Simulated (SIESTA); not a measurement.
# CaHBr under changes of volume

One of the cells (20.017 Å³/atom); the others are scaled copies at fixed shape and fractional positions:

```
Br Ca H
1.0
     3.88355    0.00000    0.00000
     0.00000    3.88355    0.00000
     0.00000    0.00000    7.96339
Br Ca H
2 2 2
Direct
  0.50000 0.00000 0.33000
  0.00000 0.50000 0.67000
  0.50000 0.00000 0.86000
  0.00000 0.50000 0.14000
  0.50000 0.50000 0.00000
  0.00000 0.00000 0.00000
```

* Program: SIESTA 5.4.2
* Functional: PBE
* Potentials or basis: PseudoDojo 0.4 standard (PBE files)
* Basis: DZP (energy shift 0.003 Ry; two zetas on semicore shells; d shell added on Ca)
* Grid cutoff: 800 Ry
* Energy shift: 0.003 Ry
* k mesh: 7 × 7 × 4
* Occupations: fermi-dirac, width 0.05 eV
* Spin: no spin polarisation

| volume (Å³/atom) | energy over the lowest point (meV/atom) | pressure (GPa) | gap on the mesh (eV) | largest force (eV/Å) |
| --- | --- | --- | --- | --- |
| 18.447 | 20.34 | 4.1 | 3.82 | 1.284 |
| 18.840 | 11.70 | 3.0 | 3.80 | 1.232 |
| 19.232 | ? | ? | ? | ? |
| 20.017 | 0.00 | 0.3 | 3.76 | 1.081 |
| 20.410 | 0.09 | -0.4 | 3.74 | 1.038 |
| 20.802 | 1.86 | -1.0 | 3.72 | 0.994 |

Task: What does the run at 19.232 Å³/atom give?

Result: Energy over the lowest point 5.60 meV/atom; pressure 2.0 GPa; gap on the mesh 3.79 eV; largest force 1.180 eV/Å.

Worked out: A Birch-Murnaghan fit of order 3 (a polynomial in V^(-2/3)) to the other rows has its minimum at 20.19 Å³/atom with B0 = V·E''(V) = 37 GPa and B' = 4.2 at fixed shape and positions, which overstates the stiffness. It gives 5.60 meV/atom at 19.232 Å³/atom, against the run's 5.60, and -dE/dV = 2.0 GPa, against 2.0. A straight line through the other rows of the gap, of slope -0.796 eV per unit of ln V, gives 3.79 eV, against the run's 3.79.

Energies are extrapolated to zero smearing.

Caveats: an odd mesh through Γ misses points on the zone boundary, where band edges often lie; the basis of atomic orbitals isn't converged, which shifts pressures, moduli and gaps; forces of over 1 eV/Å show positions far from the minimum, so gaps and moduli don't describe the material at rest (some runs). Spin-orbit coupling on Br is left out.

Time and hardware: 6 timed runs behind this (PBE single point; inputs of 6 atoms) needed 3.8 to 4.4 min of wall time each (median 4.1 min), on one thread of AMD EPYC 7571. Launch command of the longest: `siesta < CaHBr.fdf > CaHBr.out 2>&1`. The hosts were shared, so the times are rough.
